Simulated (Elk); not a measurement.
# Which element?

Cell vectors (Å):

```
 3.4800  0.0000  0.0000
-1.7400  3.0138  0.0000
 0.0000  0.0000  5.5900
```

```csv
atom,a,b,c
X,0.3333,0.6667,0.2500
X,0.6667,0.3333,0.7500
```

These are results of PBEsol, all-electron APW+lo in Elk 11.2.3 with local patches, scalar-relativistic, not measurements. k mesh 16×16×8, line width of 0.136 eV, RKmax 7.5.

Independent-particle optical response of a crystal from Kohn-Sham bands on the k mesh, Lorentzian lines, Drude term, no local fields or excitons; Cartesian axes as in the cell vectors.

```
Line width             : 0.1361 eV
Further gaussian width : 0.3 eV
```

```tsv
photon energy (eV)	dielectric imag xx
0.8	49.44
1.6	27.52
2.4	24.05
3.2	11.73
4	5.89
4.8	2.96
5.6	1.56
6.4	0.9
7.2	1.11
8	1.18
8.8	1
9.6	0.82
10.4	0.79
11.2	0.61
12	0.49
12.8	0.39
13.6	0.34
14.4	0.25
15.2	0.21
16	0.21
16.8	0.42
17.6	0.59
18.4	0.6
19.2	0.62
20	0.59
20.8	0.61
21.6	0.63
22.4	0.42
23.2	0.3
24	0.31
24.8	0.33
```

Question: All X atoms are one element. Which one was computed?

Answer: Pb; the crystal is Pb (P6_3/mmc, a database entry that needn't be its stable phase).

Caveats: this read-out of Elk was held against a second program or published values on a few crystals only; spectra summed at the mesh points alone; no spin-orbit coupling on heavy atoms.

A run of the Elk calculation behind this (2 atoms in its input) took 20 s on one thread of AMD EPYC 9R14 (Zen 4). The command was `OMP_NUM_THREADS=1 elk`. The host was shared with other jobs.
